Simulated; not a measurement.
Computed with DFT PBE, scalar-relativistic, plane waves, PAW. All cells share a 420 eV cutoff and Γ-centred k meshes spaced at most about 0.3 Å⁻¹ (about 0.25 or finer for metals, 2π included). No spin polarisation.

These are static total energies at zero pressure.

Two forms of Sc₂Al were relaxed alike.

A. Space group P-3m1 (No. 164), trigonal, a = 3.234 Å, c = 14.642 Å. Around Sc on its first site lie 3 Al at 2.98 Å and 9 Sc at 3.23–3.25 Å; Sc on its second site is surrounded by 12 Sc at 3.21–3.25 Å; Al is surrounded by 3 Al at 2.80 Å, 3 Sc at 2.98 Å and 6 Al at 3.23 Å.

B. Space group P6_3/mmc (No. 194), hexagonal, a = 4.899 Å, c = 6.160 Å. Sc on a site of symmetry -3m is surrounded by 8 Sc at 3.08–3.22 Å and 6 Al at 3.22 Å; Sc on a site of symmetry -6m2 has 3 Al at 2.83 Å, 2 Al at 3.08 Å and 6 Sc at 3.22 Å; Al has 3 Sc at 2.83 Å and 8 Sc at 3.08–3.22 Å.

Question: Which is lower in energy, and by how much?

Answer: B is lower, by 268 meV/atom. A has Sc and Al ordered on hcp sites, space group P-3m1 (No. 164), 22.1 Å³/atom and no gap on its mesh; B has the Ni2In type, space group P6_3/mmc (No. 194), 21.3 Å³/atom and no gap. Counting all near atoms (those within 1.25 times the shortest distance at each site; a slash parts the counts of unlike sites), A has Sc 12, Al 12 and B has Sc 11/14, Al 11. The denser one is the lower, and pressure would at first widen the difference. Origin: A, invented; B, reached from a Materials Project cell. Shaken at random and relaxed again, A came back. Shaken at random and relaxed again, B came back. Checks on B: no imaginary mode on a 2×2×1 q mesh.

Cells without such a test can be saddle points.
